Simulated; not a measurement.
**Magnetovolume behaviour of CrAgO2 (R-3m)**

```
Cr Ag O
1.0
     1.49250    0.86170    6.17000
    -1.49250    0.86170    6.17000
     0.00000   -1.72339    6.17000
Cr Ag O
1 1 2
Direct
  0.50000 0.50000 0.50000
  0.00000 0.00000 0.00000
  0.11190 0.11190 0.11190
  0.88810 0.88810 0.88810
```

The reference geometry is a structure as deposited in COD; nothing is relaxed.

Common settings: PBE, 11×11×11 k mesh, Fermi–Dirac smearing of 0.03 eV. PAW means the program on its default frozen-core files; LAPW is all-electron LAPW. Site moments are integrated in spheres about the atoms, whose radii differ between the methods. Start moments of the first PAW run (μB): Cr1 3.

The cell shown is scaled evenly to other volumes, and every spin-polarised run starts from the same moments.

The search for lower states is left at its default.

| V/V₀ | Å³/atom | M PAW (μB/cell) | M LAPW (μB/cell) | largest site moment, PAW (μB) | P PAW (GPa) | P LAPW (GPa) | F − F(unpolarised), PAW (meV/atom) |
| --- | --- | --- | --- | --- | --- | --- | --- |
| 0.7 | 8.33 | 2.89 | 2.89 | 2.01 | 145.4 | 145.6 | -88 |
| 0.76 | 9.05 | 2.98 | 2.98 | 2.13 | 95.2 | 95.3 | -150 |
| 0.82 | 9.76 | 3.00 | 3.00 | 2.21 | 59.8 | 59.8 | -204 |
| 0.88 | 10.47 | 3.00 | – | 2.28 | 34.7 | – | -251 |
| 0.94 | 11.19 | 3.00 | – | 2.34 | 16.9 | – | -290 |
| 1 | 11.90 | 3.00 | 3.00 | 2.40 | 4.2 | 4.3 | -325 |
| 1.06 | 12.62 | 3.00 | – | 2.46 | -4.9 | – | -354 |
| 1.12 | 13.33 | 3.00 | – | 2.51 | -11.3 | – | -380 |
| 1.2 | 14.28 | 3.00 | – | 2.58 | -17.1 | – | -410 |

The moments survive down to the smallest volume, V/V₀ = 0.7 at 145 GPa, where the largest is 2.01 μB.

Question: How fast does the largest site moment change with volume about V₀?

Answer: d ln m/d ln V ≈ ln(2.456/2.343)/ln(1.06/0.94) = 0.39. The cell's moment hardly changes over this step, so the change is one of how the spin density is shared between this sphere and its surroundings.

Question: Fit a third-order Birch–Murnaghan equation to the PAW pressures of the magnetic runs between 0.85 and 1.11 V₀. What are the zero-pressure volume and bulk modulus, and what do the unpolarised runs give?

Answer: V = 12.21 Å³/atom (1.026 V₀), B = 159 GPa, B′ = 4.7, with a worst miss of 0.01 GPa. The unpolarised pressures, 25.1, 8.7, -2.9, -11.1 GPa at V/V₀ = 0.88, 0.94, 1, 1.06, give 11.70 Å³/atom and 175 GPa, so the moments change the volume by +4.3 %. Cell shape and inner coordinates are held, so these aren't the relaxed crystal's values unless symmetry fixes them.

 These are results for the start and cell typed. The real compound can order otherwise, in a larger cell, or not at all, since semilocal functionals at zero temperature often overstate magnetism.

Run times: 22 timed runs behind this (inputs of 4 atoms) took 4.4 s to 3.6 min of wall time each (median 17 s), on 2 threads of Arm Neoverse V1. Launch command: `dft run input.yaml --threads 2 --pin off --max-ram 6144MiB --backend cpu --events-out ev --progress --plain --runs-dir out`. The hosts were shared, and the program was a development build.
